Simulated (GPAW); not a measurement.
Runs of GPAW 26.7.0 on CoO. Symmetry: Fm-3m, No. 225, cubic system. The conventional cell has a = 4.263 Å, b = 4.263 Å, c = 4.263 Å, α = 90.00°, β = 90.00°, γ = 90.00°. Co (site symmetry m-3m) has 6 O at 2.13 Å as nearest neighbours. O (site symmetry m-3m) has 6 Co at 2.13 Å as nearest neighbours. 

| task | level | potentials or basis | cell | k mesh | cutoff (eV) | smearing | optimizer | fmax | max steps | convergence | target pressure | mesh quality | gap on the mesh (eV) | pressure (GPa) | moment (μB) |
| --- | --- | --- | --- | --- | --- | --- | --- | --- | --- | --- | --- | --- | --- | --- | --- |
| single point | PBE | GPAW PAW data sets (gpaw-data 1.2.1), pw | as given | 11 × 11 × 11 | 800 | gaussian 0.027 eV | - | - | - | - | - | not flagged | none | -1.1 | 2.98 |
| single point | PBE | GPAW PAW data sets (gpaw-data 1.2.1), pw | as given | 11 × 11 × 11 | 800 | gaussian 0.023 eV | - | - | - | - | - | not flagged | none | -1.1 | 2.99 |
| relaxation of cell and atoms | RPBE+D3(BJ) | the program's PAW data sets (release 1.2.1) made for this functional, pw | relaxed | 11 × 11 × 11 | 800 | fermi-dirac 0.05 eV | LBFGS | 0.02 eV/Å | 60 | density=1e-05 forces=0.0001 | - | not flagged | none | 0.2 | 2.91 |
| single point | PBE | GPAW PAW data sets (gpaw-data 1.2.1), pw | as given | 11 × 11 × 11 | 800 | gaussian 0.026 eV | - | - | - | - | - | not flagged | none | -1.1 | 2.98 |
| relaxation of cell and atoms | revPBE+D3(BJ) | the program's PAW data sets (release 1.2.1) made for this functional, pw | relaxed to 5 GPa | 11 × 11 × 11 | 800 | fermi-dirac 0.05 eV | BFGS | 0.01 eV/Å | 100 | density=1e-05 forces=0.0001 | 5 GPa | not flagged | none | 4.9 | 2.94 |
| single point | PBE | GPAW PAW data sets (gpaw-data 1.2.1), pw | as given | 11 × 11 × 11 | 800 | gaussian 0.022 eV | - | - | - | - | - | not flagged | none | -1.1 | 2.99 |
| electron localisation function | BLYP | PAW data sets generated in the run's folder for this functional, pw | as given | 7 × 7 × 7 | 680 | fermi-dirac 0.01 eV | - | - | - | - | - | coarse | none | (a) | 2.62 |

Alike in all rows: spin collinear, ferromagnetic start.

Task: Fill in the values left out.

Result: (a) 2.4.

Caveats: some runs use coarse meshes; a cell with one magnetic atom can't hold antiferromagnetic order, which such compounds often take; semilocal functionals often make such compounds metallic where correlation or magnetic order opens a gap, which also shifts bond lengths; each step starts from the last one's moments, so a moment once lost doesn't come back (some runs); the real-space grid changes only in steps as the cell moves (some runs); pairwise dispersion overbinds metals, which lowers pressure and volume (some runs); the cutoff is short for stress and forces, so pressures can be off by a GPa or more (some runs).

A gap of «none» marks a metal or a gap under the smearing width.

Time and hardware: 7 timed runs behind this (inputs of 2 atoms) needed 17 s to 3.6 min of wall time each (median 18 s), on one thread of AMD EPYC 9R45 (Zen 5) or Arm Neoverse V1. For example: PBE single point (4 runs), 17 to 18 s each; revPBE+D3(BJ) cell relaxation, 2.6 min; RPBE+D3(BJ) cell relaxation, 3.6 min. The times give a sense of scale, and aren't a controlled comparison. The hosts were shared with other jobs.
